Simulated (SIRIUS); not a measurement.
# NiS (P6_3/mmc) in SIRIUS: reference runs, part 2 of 4

SIRIUS 7.12.0. Earlier steps stand in the parts before.

## (3) Equation of state, PBEsol, collinear spin, ferromagnetic start, 12.75 Å³/atom (volume scaled by 0.94)

The input, sirius.json:

```json
{
  "control": {
    "processing_unit": "cpu",
    "std_evp_solver_name": "lapack",
    "gen_evp_solver_name": "lapack",
    "verbosity": 2,
    "print_forces": false,
    "ortho_rf": true,
    "use_second_variation": true,
    "rmt_max": 3.0,
    "num_bands_to_print": 24,
    "save_wf": true
  },
  "parameters": {
    "electronic_structure_method": "full_potential_lapwlo",
    "xc_functionals": ["XC_GGA_X_PBE_SOL", "XC_GGA_C_PBE_SOL"],
    "core_relativity": "dirac",
    "valence_relativity": "iora",
    "num_fv_states": 49,
    "smearing": "fermi_dirac",
    "smearing_width": 0.0018374661,
    "pw_cutoff": 21,
    "gk_cutoff": 3.96,
    "lmax_apw": 10,
    "lmax_rho": 8,
    "lmax_pot": 8,
    "num_mag_dims": 1,
    "auto_rmt": 0,
    "ngridk": [9, 9, 5],
    "shiftk": [0, 0, 0],
    "num_dft_iter": 80,
    "energy_tol": 1e-07,
    "density_tol": 1e-05,
    "use_symmetry": true
  },
  "settings": {"tol_ne": 1e-10},
  "iterative_solver": {"type": "exact"},
  "mixer": {"type": "anderson", "beta": 0.4, "max_history": 8},
  "unit_cell": {
    "lattice_vectors": [[6.3401869039, 0.0, 0.0], [-3.1700934519, 5.4907629235, 0.0], [0.0, 0.0, 9.8851381215]],
    "atom_types": ["Ni", "S"],
    "atom_files": {"Ni": "Ni.json", "S": "S.json"},
    "atoms": {
      "Ni": [[0.0, 0.0, 0.5, 0.0, 0.0, 1.0], [0.0, 0.0, 0.0, 0.0, 0.0, 1.0]],
      "S": [[0.6666666667, 0.3333333333, 0.75, 0.0, 0.0, 0.0], [0.3333333333, 0.6666666667, 0.25, 0.0, 0.0, 0.0]]
    }
  }
}
```

The input, Ni.json:

```json
{
  "name": "nickel",
  "symbol": "Ni",
  "number": 28,
  "mass": 58.6934,
  "rmin": 1e-06,
  "rmt": 2.22,
  "nrmt": 800,
  "rinf": 14.89,
  "core": "1s2s2p",
  "valence": [
    {"basis": [{"enu": 0.12, "dme": 0, "n": 0, "auto": 0}, {"enu": 0.12, "dme": 1, "n": 0, "auto": 0}]},
    {"l": 0, "n": 1, "basis": [{"enu": 0.22, "dme": 0, "n": 0, "auto": 0}]},
    {"l": 1, "n": 2, "basis": [{"enu": 0.22, "dme": 0, "n": 0, "auto": 0}]},
    {"l": 2, "n": 3, "basis": [{"enu": 0.2091, "dme": 0, "n": 0, "auto": 0}]},
    {"l": 3, "n": 4, "basis": [{"enu": 0.22, "dme": 0, "n": 0, "auto": 0}]}
  ],
  "lo": [
    {"l": 0, "basis": [{"enu": 0.22, "dme": 0, "n": 0, "auto": 0}, {"enu": 0.22, "dme": 1, "n": 0, "auto": 0}]},
    {
      "l": 0,
      "basis": [{"enu": -3.6166, "dme": 0, "n": 3, "auto": 1}, {"enu": -3.6166, "dme": 1, "n": 3, "auto": 1}]
    },
    {
      "l": 0,
      "basis": [{"enu": -3.6166, "dme": 1, "n": 3, "auto": 1}, {"enu": 0.22, "dme": 0, "n": 0, "auto": 0}]
    },
    {"l": 0, "basis": [{"enu": 0.22, "dme": 0, "n": 0, "auto": 0}, {"enu": 3.4665, "dme": 0, "n": 0, "auto": 0}]},
    {"l": 1, "basis": [{"enu": 0.22, "dme": 0, "n": 0, "auto": 0}, {"enu": 0.22, "dme": 1, "n": 0, "auto": 0}]},
    {
      "l": 1,
      "basis": [{"enu": -2.1809, "dme": 0, "n": 3, "auto": 1}, {"enu": -2.1809, "dme": 1, "n": 3, "auto": 1}]
    },
    {
      "l": 1,
      "basis": [{"enu": -2.1809, "dme": 1, "n": 3, "auto": 1}, {"enu": 0.22, "dme": 0, "n": 0, "auto": 0}]
    },
    {"l": 1, "basis": [{"enu": 0.22, "dme": 0, "n": 0, "auto": 0}, {"enu": 3.9535, "dme": 0, "n": 0, "auto": 0}]},
    {
      "l": 2,
      "basis": [{"enu": 0.2091, "dme": 0, "n": 0, "auto": 0}, {"enu": 0.2091, "dme": 1, "n": 0, "auto": 0}]
    },
    {
      "l": 2,
      "basis": [{"enu": 0.2091, "dme": 1, "n": 0, "auto": 0}, {"enu": 0.2091, "dme": 2, "n": 0, "auto": 0}]
    },
    {
      "l": 2,
      "basis": [{"enu": 0.2091, "dme": 0, "n": 0, "auto": 0}, {"enu": 3.3744, "dme": 0, "n": 0, "auto": 0}]
    },
    {"l": 3, "basis": [{"enu": 0.22, "dme": 0, "n": 0, "auto": 0}, {"enu": 0.22, "dme": 1, "n": 0, "auto": 0}]},
    {"l": 3, "basis": [{"enu": 0.22, "dme": 0, "n": 0, "auto": 0}, {"enu": 3.7506, "dme": 0, "n": 0, "auto": 0}]}
  ],
  "free_atom": [... radial grid and density of the free atom, the start of the SCF ...]
}
```

The input, S.json:

```json
{
  "name": "sulphur",
  "symbol": "S",
  "number": 16,
  "mass": 32.065,
  "rmin": 1e-06,
  "rmt": 2.12,
  "nrmt": 800,
  "rinf": 13.52,
  "core": "1s",
  "valence": [
    {"basis": [{"enu": 0.12, "dme": 0, "n": 0, "auto": 0}, {"enu": 0.12, "dme": 1, "n": 0, "auto": 0}]},
    {"l": 0, "n": 1, "basis": [{"enu": 0.0834, "dme": 0, "n": 0, "auto": 0}]},
    {"l": 1, "n": 2, "basis": [{"enu": 0.22, "dme": 0, "n": 0, "auto": 0}]},
    {"l": 2, "n": 3, "basis": [{"enu": 0.22, "dme": 0, "n": 0, "auto": 0}]},
    {"l": 3, "n": 4, "basis": [{"enu": 0.22, "dme": 0, "n": 0, "auto": 0}]}
  ],
  "lo": [
    {
      "l": 0,
      "basis": [{"enu": 0.0834, "dme": 0, "n": 0, "auto": 0}, {"enu": 0.0834, "dme": 1, "n": 0, "auto": 0}]
    },
    {
      "l": 0,
      "basis": [{"enu": 0.0834, "dme": 1, "n": 0, "auto": 0}, {"enu": 0.0834, "dme": 2, "n": 0, "auto": 0}]
    },
    {
      "l": 0,
      "basis": [{"enu": -7.2563, "dme": 0, "n": 2, "auto": 1}, {"enu": -7.2563, "dme": 1, "n": 2, "auto": 1}]
    },
    {
      "l": 0,
      "basis": [{"enu": 0.0834, "dme": 0, "n": 0, "auto": 0}, {"enu": 2.7534, "dme": 0, "n": 0, "auto": 0}]
    },
    {"l": 1, "basis": [{"enu": 0.22, "dme": 0, "n": 0, "auto": 0}, {"enu": 0.22, "dme": 1, "n": 0, "auto": 0}]},
    {
      "l": 1,
      "basis": [{"enu": -5.2682, "dme": 0, "n": 2, "auto": 1}, {"enu": -5.2682, "dme": 1, "n": 2, "auto": 1}]
    },
    {
      "l": 1,
      "basis": [{"enu": -5.2682, "dme": 1, "n": 2, "auto": 1}, {"enu": 0.22, "dme": 0, "n": 0, "auto": 0}]
    },
    {"l": 1, "basis": [{"enu": 0.22, "dme": 0, "n": 0, "auto": 0}, {"enu": 4.314, "dme": 0, "n": 0, "auto": 0}]},
    {"l": 2, "basis": [{"enu": 0.22, "dme": 0, "n": 0, "auto": 0}, {"enu": 0.22, "dme": 1, "n": 0, "auto": 0}]},
    {"l": 2, "basis": [{"enu": 0.22, "dme": 1, "n": 0, "auto": 0}, {"enu": 0.22, "dme": 2, "n": 0, "auto": 0}]},
    {"l": 2, "basis": [{"enu": 0.22, "dme": 0, "n": 0, "auto": 0}, {"enu": 3.691, "dme": 0, "n": 0, "auto": 0}]},
    {"l": 3, "basis": [{"enu": 0.22, "dme": 0, "n": 0, "auto": 0}, {"enu": 0.22, "dme": 1, "n": 0, "auto": 0}]}
  ],
  "free_atom": [... radial grid and density of the free atom, the start of the SCF ...]
}
```

The input, sirius_start.json:

```json
{
  "control": {
    "processing_unit": "cpu",
    "std_evp_solver_name": "lapack",
    "gen_evp_solver_name": "lapack",
    "verbosity": 1,
    "print_forces": false,
    "ortho_rf": true,
    "use_second_variation": true,
    "rmt_max": 3.0,
    "num_bands_to_print": 24,
    "save_wf": false
  },
  "parameters": {
    "electronic_structure_method": "full_potential_lapwlo",
    "xc_functionals": ["XC_LDA_X", "XC_LDA_C_PW"],
    "core_relativity": "dirac",
    "valence_relativity": "iora",
    "num_fv_states": 49,
    "smearing": "fermi_dirac",
    "smearing_width": 0.0055123983,
    "pw_cutoff": 21,
    "gk_cutoff": 3.17,
    "lmax_apw": 10,
    "lmax_rho": 8,
    "lmax_pot": 8,
    "num_mag_dims": 1,
    "auto_rmt": 0,
    "ngridk": [4, 4, 2],
    "shiftk": [0, 0, 0],
    "num_dft_iter": 30,
    "energy_tol": 0.01,
    "density_tol": 0.05,
    "use_symmetry": true
  },
  "settings": {"tol_ne": 1e-10},
  "iterative_solver": {"type": "exact"},
  "mixer": {"type": "anderson", "beta": 0.4, "max_history": 8},
  "unit_cell": {
    "lattice_vectors": [[6.3401869039, 0.0, 0.0], [-3.1700934519, 5.4907629235, 0.0], [0.0, 0.0, 9.8851381215]],
    "atom_types": ["Ni", "S"],
    "atom_files": {"Ni": "Ni.json", "S": "S.json"},
    "atoms": {
      "Ni": [[0.0, 0.0, 0.5, 0.0, 0.0, 1.0], [0.0, 0.0, 0.0, 0.0, 0.0, 1.0]],
      "S": [[0.6666666667, 0.3333333333, 0.75, 0.0, 0.0, 0.0], [0.3333333333, 0.6666666667, 0.25, 0.0, 0.0, 0.0]]
    }
  }
}
```

Potentials or basis: all-electron FP-LAPW, apw+lo standard.

Launch:

```bash
$ OMP_NUM_THREADS=2 sirius.scf --input=sirius_start.json --output=start.json
$ OMP_NUM_THREADS=2 sirius.scf --input=sirius.json --output=output.json --task=1
```

It took 2.1 min on 2 threads of Arm Neoverse V2, shared host; peak memory 0.98 GiB.

The run converged. Its results:

| Quantity | Value |
| --- | --- |
| Free energy | -104391.0766 eV |
| Band gap on the k mesh | none (metal or under the smearing width) |
| Net moment | 0.00 μB per cell |
| All electrons inside the program's atomic spheres | Ni 26.98; S 14.33 (radii Ni 2.22, S 2.12 bohr) |

## (4) Equation of state, PBEsol, collinear spin, ferromagnetic start, 13.02 Å³/atom (volume scaled by 0.96)

sirius.json: that of step 3 with these lines changed.

```diff
@@ -39,3 +39,3 @@
   "unit_cell": {
-    "lattice_vectors": [[6.3401869039, 0.0, 0.0], [-3.1700934519, 5.4907629235, 0.0], [0.0, 0.0, 9.8851381215]],
+    "lattice_vectors": [[6.3848375784, 0.0, 0.0], [-3.1924187892, 5.529431542, 0.0], [0.0, 0.0, 9.954754064]],
     "atom_types": ["Ni", "S"],
```

The input, Ni.json:

```json
{
  "name": "nickel",
  "symbol": "Ni",
  "number": 28,
  "mass": 58.6934,
  "rmin": 1e-06,
  "rmt": 2.22,
  "nrmt": 800,
  "rinf": 14.89,
  "core": "1s2s2p",
  "valence": [
    {"basis": [{"enu": 0.11, "dme": 0, "n": 0, "auto": 0}, {"enu": 0.11, "dme": 1, "n": 0, "auto": 0}]},
    {"l": 0, "n": 1, "basis": [{"enu": 0.21, "dme": 0, "n": 0, "auto": 0}]},
    {"l": 1, "n": 2, "basis": [{"enu": 0.21, "dme": 0, "n": 0, "auto": 0}]},
    {"l": 2, "n": 3, "basis": [{"enu": 0.1991, "dme": 0, "n": 0, "auto": 0}]},
    {"l": 3, "n": 4, "basis": [{"enu": 0.21, "dme": 0, "n": 0, "auto": 0}]}
  ],
  "lo": [
    {"l": 0, "basis": [{"enu": 0.21, "dme": 0, "n": 0, "auto": 0}, {"enu": 0.21, "dme": 1, "n": 0, "auto": 0}]},
    {
      "l": 0,
      "basis": [{"enu": -3.6266, "dme": 0, "n": 3, "auto": 1}, {"enu": -3.6266, "dme": 1, "n": 3, "auto": 1}]
    },
    {
      "l": 0,
      "basis": [{"enu": -3.6266, "dme": 1, "n": 3, "auto": 1}, {"enu": 0.21, "dme": 0, "n": 0, "auto": 0}]
    },
    {"l": 0, "basis": [{"enu": 0.21, "dme": 0, "n": 0, "auto": 0}, {"enu": 3.4565, "dme": 0, "n": 0, "auto": 0}]},
    {"l": 1, "basis": [{"enu": 0.21, "dme": 0, "n": 0, "auto": 0}, {"enu": 0.21, "dme": 1, "n": 0, "auto": 0}]},
    {
      "l": 1,
      "basis": [{"enu": -2.1909, "dme": 0, "n": 3, "auto": 1}, {"enu": -2.1909, "dme": 1, "n": 3, "auto": 1}]
    },
    {
      "l": 1,
      "basis": [{"enu": -2.1909, "dme": 1, "n": 3, "auto": 1}, {"enu": 0.21, "dme": 0, "n": 0, "auto": 0}]
    },
    {"l": 1, "basis": [{"enu": 0.21, "dme": 0, "n": 0, "auto": 0}, {"enu": 3.9435, "dme": 0, "n": 0, "auto": 0}]},
    {
      "l": 2,
      "basis": [{"enu": 0.1991, "dme": 0, "n": 0, "auto": 0}, {"enu": 0.1991, "dme": 1, "n": 0, "auto": 0}]
    },
    {
      "l": 2,
      "basis": [{"enu": 0.1991, "dme": 1, "n": 0, "auto": 0}, {"enu": 0.1991, "dme": 2, "n": 0, "auto": 0}]
    },
    {
      "l": 2,
      "basis": [{"enu": 0.1991, "dme": 0, "n": 0, "auto": 0}, {"enu": 3.3644, "dme": 0, "n": 0, "auto": 0}]
    },
    {"l": 3, "basis": [{"enu": 0.21, "dme": 0, "n": 0, "auto": 0}, {"enu": 0.21, "dme": 1, "n": 0, "auto": 0}]},
    {"l": 3, "basis": [{"enu": 0.21, "dme": 0, "n": 0, "auto": 0}, {"enu": 3.7406, "dme": 0, "n": 0, "auto": 0}]}
  ],
  "free_atom": [... radial grid and density of the free atom, the start of the SCF ...]
}
```

The input, S.json:

```json
{
  "name": "sulphur",
  "symbol": "S",
  "number": 16,
  "mass": 32.065,
  "rmin": 1e-06,
  "rmt": 2.12,
  "nrmt": 800,
  "rinf": 13.52,
  "core": "1s",
  "valence": [
    {"basis": [{"enu": 0.11, "dme": 0, "n": 0, "auto": 0}, {"enu": 0.11, "dme": 1, "n": 0, "auto": 0}]},
    {"l": 0, "n": 1, "basis": [{"enu": 0.0734, "dme": 0, "n": 0, "auto": 0}]},
    {"l": 1, "n": 2, "basis": [{"enu": 0.21, "dme": 0, "n": 0, "auto": 0}]},
    {"l": 2, "n": 3, "basis": [{"enu": 0.21, "dme": 0, "n": 0, "auto": 0}]},
    {"l": 3, "n": 4, "basis": [{"enu": 0.21, "dme": 0, "n": 0, "auto": 0}]}
  ],
  "lo": [
    {
      "l": 0,
      "basis": [{"enu": 0.0734, "dme": 0, "n": 0, "auto": 0}, {"enu": 0.0734, "dme": 1, "n": 0, "auto": 0}]
    },
    {
      "l": 0,
      "basis": [{"enu": 0.0734, "dme": 1, "n": 0, "auto": 0}, {"enu": 0.0734, "dme": 2, "n": 0, "auto": 0}]
    },
    {
      "l": 0,
      "basis": [{"enu": -7.2663, "dme": 0, "n": 2, "auto": 1}, {"enu": -7.2663, "dme": 1, "n": 2, "auto": 1}]
    },
    {
      "l": 0,
      "basis": [{"enu": 0.0734, "dme": 0, "n": 0, "auto": 0}, {"enu": 2.7434, "dme": 0, "n": 0, "auto": 0}]
    },
    {"l": 1, "basis": [{"enu": 0.21, "dme": 0, "n": 0, "auto": 0}, {"enu": 0.21, "dme": 1, "n": 0, "auto": 0}]},
    {
      "l": 1,
      "basis": [{"enu": -5.2782, "dme": 0, "n": 2, "auto": 1}, {"enu": -5.2782, "dme": 1, "n": 2, "auto": 1}]
    },
    {
      "l": 1,
      "basis": [{"enu": -5.2782, "dme": 1, "n": 2, "auto": 1}, {"enu": 0.21, "dme": 0, "n": 0, "auto": 0}]
    },
    {"l": 1, "basis": [{"enu": 0.21, "dme": 0, "n": 0, "auto": 0}, {"enu": 4.304, "dme": 0, "n": 0, "auto": 0}]},
    {"l": 2, "basis": [{"enu": 0.21, "dme": 0, "n": 0, "auto": 0}, {"enu": 0.21, "dme": 1, "n": 0, "auto": 0}]},
    {"l": 2, "basis": [{"enu": 0.21, "dme": 1, "n": 0, "auto": 0}, {"enu": 0.21, "dme": 2, "n": 0, "auto": 0}]},
    {"l": 2, "basis": [{"enu": 0.21, "dme": 0, "n": 0, "auto": 0}, {"enu": 3.681, "dme": 0, "n": 0, "auto": 0}]},
    {"l": 3, "basis": [{"enu": 0.21, "dme": 0, "n": 0, "auto": 0}, {"enu": 0.21, "dme": 1, "n": 0, "auto": 0}]}
  ],
  "free_atom": [... radial grid and density of the free atom, the start of the SCF ...]
}
```

sirius_start.json: that of step 3 with these lines changed.

```diff
@@ -39,3 +39,3 @@
   "unit_cell": {
-    "lattice_vectors": [[6.3401869039, 0.0, 0.0], [-3.1700934519, 5.4907629235, 0.0], [0.0, 0.0, 9.8851381215]],
+    "lattice_vectors": [[6.3848375784, 0.0, 0.0], [-3.1924187892, 5.529431542, 0.0], [0.0, 0.0, 9.954754064]],
     "atom_types": ["Ni", "S"],
```

Launch:

```bash
$ OMP_NUM_THREADS=2 sirius.scf --input=sirius_start.json --output=start.json
$ OMP_NUM_THREADS=2 sirius.scf --input=sirius.json --output=output.json --task=1
```

Run time: 2.1 min. Hardware: 2 threads of Arm Neoverse V2, shared host; peak memory 0.99 GiB.

It converged, with:

```yaml
Free_energy: -104391.0653 eV
Band_gap_on_the_k_mesh: none (metal or under the smearing width)
Net_moment: 0.00 μB per cell
All_electrons_inside_the_program's_atomic_spheres: Ni 26.94; S 14.31 (radii Ni 2.22, S 2.12 bohr)
```

(Continued in part 3 of 4.)
